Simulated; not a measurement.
Levels of theory for CsHF2 (I4/mcm)

All numbers come from a plane-wave code. Calculated for a static, non-magnetic cell.

Structure: an 8-atom cell of CsHF2 (I4/mcm) from a materials database, at its r2SCAN minimum. Around Cs lie 8 F at 3.09 Å; around H lie 2 F at 1.14 Å; around F lie 1 H at 1.14 Å and 4 Cs at 3.09 Å.

Space group I4/mcm (No. 140). a = 6.113 Å, b = 6.113 Å, c = 7.817 Å, α = 90.00°, β = 90.00°, γ = 90.00°
```tsv
atom	site	symmetry	x	y	z
Cs	4a	422	0.0000	0.0000	0.7500
H	4d	m.mm	0.0000	0.5000	0.0000
F	8h	m.2m	0.3683	0.8683	0.5000
```

Relaxed lattice by functional, symmetry kept:
```tsv
functional	k mesh	a (Å)	c (Å)	volume (Å³/atom)
PBE	6×6×6	6.273	7.920	19.48
r2SCAN	6×6×6	6.113	7.817	18.26
```

Band edges at fixed r2SCAN geometry:
```csv
level,k mesh,gap (eV),kind,edges,least direct gap (eV),rough cost
PBE,6×6×6,6.66,direct,Γ,6.66,16 core-seconds
PBE+SOC,6×6×6,6.63,direct,Γ,6.63,80 core-seconds
r2SCAN,6×6×6,7.33,direct,Γ,7.33,20 core-seconds
HSE06,4×4×4,8.62,direct,Γ,8.62,5 core-minutes
PBE0,4×4×4,9.39,direct,Γ,9.39,5 core-minutes
```
PBE: smearing of 0.02 eV; the others have fixed occupations.
Wave cutoffs: 420 eV, 500 eV (r2SCAN).
Costs come from shared machines and give only the order; PBE's includes the band path. The runs had 4 threads of Arm Neoverse V2, on a shared host.

The HSE06 gap is direct at Γ: 8.62 eV. Spin-orbit coupling changes the PBE gap by -0.029 eV, to 6.63 eV.

r2SCAN covers 34 % of the step from PBE to HSE06, while HSE06 needs about 14 times r2SCAN's rough cost (on a coarser mesh). Spin-orbit coupling moves PBE's least or direct gap by up to 0.029 eV, so it can be left out where a tenth of an eV counts. All these functionals give a gap of the same kind, direct.

r2SCAN (ground state on 6×6×6): ε∞: 2.07 along x and y, 2.06 along z. Born charges, averaged over directions: Cs +1.30, H +0.94, F -1.12 e.

Only the levels marked +SOC include spin-orbit coupling.
